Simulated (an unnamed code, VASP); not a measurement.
Given: the input of a run of VASP 6.6.1 on HgS.

The input INCAR:

```
SYSTEM = HgS
ALGO = Fast
EDIFF = 1E-6
EDIFFG = -0.01
ENCUT = 600
GGA = PS
IBRION = 2
ISIF = 3
ISMEAR = -1
IVDW = 12
LASPH = .TRUE.
LCHARG = .FALSE.
LREAL = .FALSE.
LWAVE = .FALSE.
NELM = 80
NSW = 60
PREC = Accurate
SIGMA = 0.05
```

The input KPOINTS:

```
k-points
0
G
  8 8 8
  0 0 0
```

POSCAR

```
HgS
1.0
    0.0000000000      2.9258500000      2.9258500000
    2.9258500000      0.0000000000      2.9258500000
    2.9258500000      2.9258500000      0.0000000000
Hg S
1 1
Direct
    0.0000000000      0.0000000000      0.0000000000
    0.7500000000      0.7500000000      0.7500000000
```

Potentials or basis: VASP PAW PBE potentials, release 64 (Hg, S).

Command:

```console
$ cat potpaw_PBE.64/Hg/POTCAR potpaw_PBE.64/S/POTCAR > POTCAR
$ mpirun -np 1 vasp_std > vasp.out
```

**Question.** Translate it to the unnamed code. Potentials there: unnamed-code PAW.

**Answer.** As run (the cutoff follows the program's own potentials):

input.yaml

```yaml
crystal:
  lattice:
    - [0.0, 2.92585, 2.92585]
    - [2.92585, 0.0, 2.92585]
    - [2.92585, 2.92585, 0.0]
  atoms:
    - { symbol: Hg, position: [0.0, 0.0, 0.0] }
    - { symbol: S, position: [0.75, 0.75, 0.75] }
hamiltonian:
  xc: pbesol
  pseudopotentials: { kind: paw }
  dispersion: d3bj
kpoints:
  mp_grid: { grid: [8, 8, 8] }
scf:
  occupations: { method: fermi_dirac, width: 0.05 }
output:
  forces: true
  stress: true
relax:
  f_tol: 0.01
  max_steps: 40
  cell: { stress_tol: 0.05 }
```

Potentials or basis: unnamed-code PAW.

Launch:

```bash
$ dft run input.yaml --threads 2 --pin off --max-ram 5632MiB --backend cpu --events-out ev --progress --plain --runs-dir out
```

Both were run:

|  | VASP | unnamed code | unnamed code less VASP |
| --- | --- | --- | --- |
| relaxed volume (Å³/atom) | 24.80 | 24.63 | -0.173 |
| relaxed cell length with the largest relative difference (Å) | 4.124 | 4.115 | -0.0096 |
| energy change over the relaxation (meV/atom) | 0 | -1 | -0.9 |

The two sets of potentials don't hold the same shells in valence.

Caveats: the PAW data sets were made with another functional, which shifts forces and pressure a little (VASP); pairwise dispersion overbinds metals, which lowers pressure and volume (VASP); the plane-wave basis is chosen anew once the cell has moved, so the energies of steps on either side of that aren't comparable (unnamed code); the PAW data sets come from PBE, with cores solved anew for the run's functional, which leaves a small shift of forces and pressure (unnamed code). Spin-orbit coupling is left out, which matters for the levels of Hg.

Cost of the runs:

- unnamed code: 9.2 s of wall time on 2 threads of an Intel Xeon at 2.5 GHz (Skylake/Cascade Lake), started by `dft run input.yaml --threads 2 --pin off --max-ram 5632MiB --backend cpu --events-out ev --progress --plain --runs-dir out`.

Each time is that of a single run on a host shared with other jobs, which can slow it. The unnamed code's time covers its whole relaxation, of 4 steps. The unnamed code was a development build.
